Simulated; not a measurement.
The cell comes from COD entry 1510072, which wasn't checked; take it as a given geometry.

CdAu: DFT, PBE, all-electron PAW with datasets made for the crystal, scalar-relativistic.

Command: `dft run input.yaml --threads 1 --pin off --max-ram 3072MiB --backend cpu --events-out ev --progress --plain --runs-dir out` The run took 29 s on 1 thread of Intel(R) Xeon(R) 6975P-C (Granite Rapids), on a shared host, peak memory 0.94 GiB.

```yaml
crystal:
  lattice:
    - [4.7645, 0.0, 0.0]
    - [0.0, 3.154, 0.0]
    - [0.0, 0.0, 4.8644]
  atoms:
    - { symbol: Cd, position: [0.25, 0.0, 0.312] }
    - { symbol: Cd, position: [0.75, 0.0, 0.688] }
    - { symbol: Au, position: [0.25, 0.5, 0.812] }
    - { symbol: Au, position: [0.75, 0.5, 0.188] }
kpoints:
  mp_grid: { grid: [7, 10, 7] }
  band_path:
    path:
      - [0.0, 0.0, 0.0]
      - [0.5, 0.0, 0.0]
      - [0.5, 0.5, 0.0]
      - [0.0, 0.5, 0.0]
      - [0.0, 0.0, 0.0]
      - [0.0, 0.0, 0.5]
      - [0.5, 0.0, 0.5]
      - [0.5, 0.5, 0.5]
      - [0.0, 0.5, 0.5]
    npoints: 8
scf:
  occupations: { method: fermi_dirac, width: 0.08 }
hamiltonian:
  xc: pbe
  pseudopotentials: { kind: all_electron, datasets: crystal }
output:
  forces: true
  stress: true
  eigenvalues: true
  efg: { contact_densities: true }
```

Output:

```
hamiltonian.pseudopotentials.datasets: crystal makes datasets for this crystal and solves the spheres of its atoms anew in each pass: cutoff 260.0 eV, the density's 1040.0 eV; for an error of 0.50 meV an atom under PBE, 2.0 meV for the cell; an energy difference from a run of another recipe may be off by several times the error for the cell, under r2SCAN by more, where some 0.1 meV an atom stays at smaller errors; Cd in spheres of 1.376 Å, 12 of its electrons in bands; Au in spheres of 1.376 Å, 11 of its electrons in bands, 8 on its site; only band paths and densities of states list, in semicore columns, the levels of the semicore shells that are solved separately: 5s of Au, 5p of Au
band count auto-derived: 29 (N_el = 46.0; filled up to band 23; 28 by the electrons, moments and atoms)
Cd, Au: output.efg is read without spin–orbit coupling, which moves field gradients at and beside such atoms by some per cent and up to a factor of two; PAW files take it under magnetization.noncollinear and magnetization.spin_orbit
Engine: dft
Pseudopotentials: kind: all_electron
Pseudopotential: Cd, paw, valence charge 12, recommended cutoff 260 eV (normal), Koelling and Harmon's equation, gaussian nucleus
Pseudopotential: Au, paw, valence charge 19, recommended cutoff 260 eV (normal), Koelling and Harmon's equation, gaussian nucleus
Functional definition: PBE
  parameter kappa = 0.804
  parameter beta = 0.06672455060314922
  exchange = pbe_x(kappa = kappa, mu = beta*pi^2/3)
  correlation = pbe_c(beta = beta)
Crystal: 4 atoms, lattice volume = 73.098 Å³
Basis set: ecut = 260 eV, 693 PW (Γ), exchange–correlation on 54×36×54 points (8 copies of the dense FFT grid, shifted against one another)
Bands: 29, of which v1, the nominal top of the filled ones, is band 23 counted from 1 (22 counted from 0)
Symmetry: 8 space group operations
Space group: Pmma (ITA 51), of the structure as read, at distance tolerance 4.2e-5 Å
k-points: 96 of 490
Non-local potential: Cd, projectors of the file, l = 0: 1, l = 1: 1, l = 2: 2
Non-local potential: Au, projectors of the file, l = 0: 1, l = 1: 1, l = 2: 2
PAW form: soft (Blöchl's): semilocal exchange-correlation on the pseudo side does not see the compensation charge
PAW one-centre angular grid: Cd, 590 points (default); XC on its mesh's 1869 points in the sphere
PAW one-centre angular grid: Au, 590 points (default); XC on its mesh's 1815 points in the sphere
Initial density: superposition of atomic densities (neutral atoms: chi_scale 0, normalization atom)
Initial wavefunctions: pseudopotential atomic-orbital guess
Functional: x = pbe(κ = 0.804, μ = 0.2195149727645171), c = pbe(β = 0.06672455060314922)
iter 1 solved again at ethr=7.07e-3 eV; its pass at ethr=1.00e-1 eV (dr2=3.25e0 eV) is discarded
SCF iter   1: F=—  HF=-1338922.108862 eV  |F-HF|=—  |Δ(HF+E_count)|=         —  Δρ=6.46e-2  dr2=3.30e0  ethr=7.07e-3  ⟨swp⟩=3.0  Hψ=14482  notcnv=0
preconditioner: auto → Kerker (q_TF=auto, 2.526 Å⁻¹)  [metal: Δε(μ)=0.090 eV  Ē_g=10.609 eV  σ=0.080 eV  W_gap=0.26  n_scr=18 (ndim 8)  ℏωp=29.5 eV  f_vac=0.000  D(μ)=1.34/eV (n_scr^D=4)]
SCF iter   2: F=—  HF=-1338921.590634 eV  |F-HF|=—  |Δ(HF+E_count)|=   5.18e-1  Δρ=3.48e-2  dr2=9.80e-1  ethr=7.07e-3  ⟨swp⟩=2.1  Hψ=5579  notcnv=0
iter 3 solved again at ethr=8.25e-5 eV; its pass at ethr=2.13e-3 eV (dr2=3.80e-2 eV) is discarded
SCF iter   3: F=—  HF=-1338921.254616 eV  |F-HF|=—  |Δ(HF+E_count)|=   3.36e-1  Δρ=6.75e-3  dr2=3.81e-2  ethr=8.25e-5  ⟨swp⟩=2.1  Hψ=12364  notcnv=0  defer=6
SCF iter   4: F=—  HF=-1338921.295607 eV  |F-HF|=—  |Δ(HF+E_count)|=   4.10e-2  Δρ=3.61e-3  dr2=9.53e-3  ethr=8.25e-5  ⟨swp⟩=3.0  Hψ=6429  notcnv=0  defer=2
SCF iter   5: F=—  HF=-1338921.300830 eV  |F-HF|=—  |Δ(HF+E_count)|=   5.22e-3  Δρ=9.95e-4  dr2=8.84e-4  ethr=2.07e-5  ⟨swp⟩=3.0  Hψ=5619  notcnv=0  defer=2
SCF iter   6: F=—  HF=-1338921.300882 eV  |F-HF|=—  |Δ(HF+E_count)|=   5.19e-5  Δρ=6.36e-4  dr2=2.43e-4  ethr=1.92e-6  ⟨swp⟩=3.0  Hψ=7202  notcnv=0  defer=2
SCF iter   7: F=—  HF=-1338921.300858 eV  |F-HF|=—  |Δ(HF+E_count)|=   2.34e-5  Δρ=1.30e-4  dr2=1.57e-5  ethr=5.28e-7  ⟨swp⟩=3.0  Hψ=5576  notcnv=0  defer=2
SCF iter   8: F=—  HF=-1338921.300844 eV  |F-HF|=—  |Δ(HF+E_count)|=   1.38e-5  Δρ=2.70e-5  dr2=8.18e-7  ethr=3.42e-8  ⟨swp⟩=3.0  Hψ=5439  notcnv=0
SCF iter   9: F=—  HF=-1338921.300845 eV  |F-HF|=—  |Δ(HF+E_count)|=   9.24e-7  Δρ=1.96e-5  dr2=3.66e-7  ethr=1.78e-9  ⟨swp⟩=3.0  Hψ=6491  notcnv=0
SCF iter  10: F=-1338921.300845 eV  HF=-1338921.300845 eV  |F-HF|=4.28e-8  |Δ(HF+E_count)|=   7.22e-8  Δρ=8.71e-6  dr2=5.75e-8  ethr=7.96e-10  ⟨swp⟩=3.0  Hψ=6086  notcnv=0
SCF 1 converged in 10 iterations: F = -1338921.300860 eV  dr2 = 5.75e-8
  Residual-converged pass: ⟨swp⟩=3.0  Hψ=6012  notcnv=0  max |occ|·‖R‖ = 6.6e-6 eV (tolerance 6.7e-6 eV)  dr2=5.72e-8  dr2_onsite=3.36e-8  max |Δocc| = 1.9e-9
  greatest PAW one-centre occupation: 0.962 electrons in one spin orbital (limit 2), on the Cd atom at site 0 (counted from 0), in its partial waves of l = 2
NSCF: frozen V_eff on 65 k-points
SCF converged after 10 iterations
Free energy (F): -1338921.300860 eV
Harris-Foulkes:  -1338921.300860 eV  (|F-HF|=4.28e-8)
Internal energy: -1338921.272564 eV  (E = F + TS)
E sigma→0 (E₀):  -1338921.286712 eV
Entropy (-TS):   -0.028296 eV (-7.074 meV/atom)
Past the cutoff: the bands carry plane waves up to 1.75 times it, of which those up to 1.5 times it add -0.000479 eV an atom, each by itself; the spheres take 0.000475 eV an atom off the energy for waves past 1.75 times it
By the cutoff:   a pressure is off by up to 0.009 GPa (1.2 times the spheres' own share and the shells' term, over an atom's volume, and 0.004 GPa: a bound that held against runs at twice the plane waves)
Past the cutoffs: a stress includes 0.0023 GPa for waves and charges beyond them, in addition to the slope of what the spheres take
In the spheres:  the bands' charges fall short by 1.7e-6 e at most (sound up to 1e-3), those of shells solved beside the bands by 3.8e-7 e (sound up to 5e-4)
Fermi energy:    21.321512 eV
--- Per-component energies (eV) ---
  The terms above E_closure are by the made datasets' own strengths, without shells solved beside the bands.
--- Forces (eV/Å), atoms counted from 1 ---
  atom   1  Cd     0.00000000     0.00000000    -0.22066287
  atom   2  Cd     0.00000000     0.00000000     0.22066287
  atom   3  Au     0.00000000     0.00000000     0.05856754
  atom   4  Au     0.00000000     0.00000000    -0.05856754
  max |Σ_I F_I| component: 2.78e-17 eV/Å
--- Stress (GPa, compression-positive) ---
        6.125540       0.000000       0.000000
        0.000000       5.509342       0.000000
        0.000000       0.000000       7.575788
  P = ⅓ Tr σ = 6.4036 GPa (64.036 kbar)
  It holds what live shells' own plane waves past their cutoff add
--- PAW observables at the nuclei: V_zz in 10²¹ V/m², potentials from the cell's mean, atoms counted from 1 ---
  atom   1  Cd V_zz =    -1.289756   η = 0.9249   by run symmetry: allowed
            electrostatic potential = -7715.998567 V   contact ρ = 1035898.651614 e/Å³
  atom   2  Cd V_zz =    -1.289756   η = 0.9249   by run symmetry: allowed
            electrostatic potential = -7715.998567 V   contact ρ = 1035898.651614 e/Å³
  atom   3  Au V_zz =    +1.046600   η = 0.2552   by run symmetry: allowed
            electrostatic potential = -16458.802286 V   contact ρ = 13070837.709820 e/Å³
  atom   4  Au V_zz =    +1.046600   η = 0.2552   by run symmetry: allowed
            electrostatic potential = -16458.802286 V   contact ρ = 13070837.709820 e/Å³
--- Band table (eV; the first three rows and the last of 96) ---
  k-point 0: bands = ["11.5566", "11.6372", "11.7005", "11.8094", "11.9895", "12.3334", "12.3646", "12.5394", "12.5790", "12.6962", "12.8648", "15.1373", "16.0485", "16.1529", "16.3305", "17.1302", "17.3931", "17.5037", "17.7488", "17.7699", "17.8329", "19.4847", "19.9285", "21.0848", "23.1377", "26.1258"]
  k-point 1: bands = ["11.6767", "11.7134", "11.7296", "11.8468", "11.9999", "12.3450", "12.3975", "12.5391", "12.5965", "12.6853", "12.8260", "15.1250", "16.0245", "16.1606", "16.2594", "16.9616", "17.3839", "17.4437", "17.4868", "17.6635", "17.8385", "18.6993", "19.9630", "22.1794", "23.6985", "25.2616"]
  k-point 2: bands = ["11.7633", "11.8177", "11.9456", "11.9989", "12.1250", "12.3745", "12.4779", "12.6028", "12.6328", "12.6576", "12.7232", "14.9344", "15.9246", "16.0559", "16.1872", "16.5537", "17.0576", "17.3073", "17.3641", "17.4767", "17.6663", "17.8502", "20.9663", "22.6037", "24.1324", "24.9319"]
  k-point 95: bands = ["11.5689", "11.6401", "12.0008", "12.0292", "12.1815", "12.1848", "12.1938", "12.3344", "12.9762", "13.0121", "15.3390", "15.3625", "16.3676", "16.6187", "16.9586", "17.2587", "17.3083", "17.4332", "17.8858", "18.2539", "19.7222", "19.8651", "20.1583", "20.3673", "22.1304", "22.6498"]
```
